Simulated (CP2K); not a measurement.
TlF:

```
CELL_PARAMETERS angstrom
4.07416 0.00000 0.00000
0.52241 4.04053 0.00000
-2.29829 -2.02027 2.68983
ATOMIC_POSITIONS crystal
Tl 0.00000 0.00000 0.00000
F 0.50000 0.50000 0.00000
```

Base run:

| Property | Result |
| --- | --- |
| Program | CP2K 2026.2 |
| Functional | r2SCAN |
| Potentials or basis | POTENTIAL_UZH Tl GTH-PBE-q13, F GTH-PBE-q7; TZVP-MOLOPT-PBE-GTH basis |
| Density cutoff | 14966 eV |
| k mesh | 10 × 10 × 10 |
| Occupations | fermi-dirac, width 0.05 eV |
| Spin | no spin polarisation |

Its results: band gap on the k mesh 2.41 eV, direct; pressure 0.2 GPa.

After a change of settings the same cell gave: band gap on the k mesh 1.85 eV, direct; pressure -0.1 GPa. Which change was it?
A. functional from r2SCAN to optB88-vdW
B. functional from r2SCAN to OLYP
C. functional from r2SCAN to PBEsol
D. functional from r2SCAN to LDA

C.

r2SCAN gives the wider gap, since meta-GGAs in the generalised Kohn-Sham scheme recover part of the derivative discontinuity.

Caveats: the potentials were made for another functional, which shifts forces and pressure; spin-orbit coupling is left out, which as a rule narrows the gap of such compounds by several tenths of an eV; the basis of atomic orbitals isn't converged, which shifts pressures, moduli and gaps.

Time and hardware: 7 timed runs behind this (inputs of 2 atoms) took 84 s to 2.9 min of wall time each (median 87 s), on one thread of Arm Neoverse V1. Among them: LDA single point, 84 s; PBEsol single point, 87 s; optB88-vdW single point, 91 s; r2SCAN single point, 2.9 min. The times give a sense of scale, and aren't a controlled comparison. The hosts were shared with other jobs, which can slow a run.
